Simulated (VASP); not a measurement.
K2Se:

```
Se K
1.0
     0.00000    3.83800    3.83800
     3.83800    0.00000    3.83800
     3.83800    3.83800    0.00000
Se K
1 2
Direct
  0.00000 0.00000 0.00000
  0.75000 0.75000 0.75000
  0.25000 0.25000 0.25000
```

```yaml
Program: VASP 6.6.1
Task: single point
Functional: PBE
Potentials_or_basis: VASP PAW PBE potentials, release 64 (Se, K_sv)
Cutoff: 520 eV
k_mesh: 6 × 6 × 6
Occupations: fermi-dirac, width 0.05 eV
Spin: no spin polarisation
```

On this cell: pressure 0.5 GPa; largest force zero by symmetry; band gap on the k mesh 2.15 eV, indirect (least direct gap 2.28 eV).

The same run follows on a disturbed copy (atoms moved at random, drawn with an rms of 0.05 Å):

```
Se K
1.0
     0.00000    3.83800    3.83800
     3.83800    0.00000    3.83800
     3.83800    3.83800    0.00000
Se K
1 2
Direct
  0.00020 0.99387 0.00734
  0.75142 0.74938 0.75525
  0.24767 0.26115 0.24278
```

Problem. What does the disturbed cell give?

Solution. The energy moves by +2.0 meV/atom; pressure 0.5 GPa; largest force 0.133 eV/Å; band gap on the k mesh 2.14 eV, indirect (least direct gap 2.27 eV).

Forces on the atoms (eV/Å):
```
Se   0.036 -0.075  0.091
K   -0.015 -0.029 -0.012
K   -0.021  0.105 -0.079
```

Stress tensor (GPa, compression positive):
```
 0.53 -0.07  0.14
-0.07  0.53 -0.01
 0.14 -0.01  0.52
```

A k mesh can miss the band edges.

Run times: of two timed runs behind this (PBE single point; inputs of 3 atoms), the shorter took 83 s of wall time and the longer 6.1 min, on one MPI rank of AMD EPYC 7R43 (Zen 3). Launch command: `mpirun -np 1 vasp_std > vasp.out`. The hosts were shared with other jobs, which can slow a run.
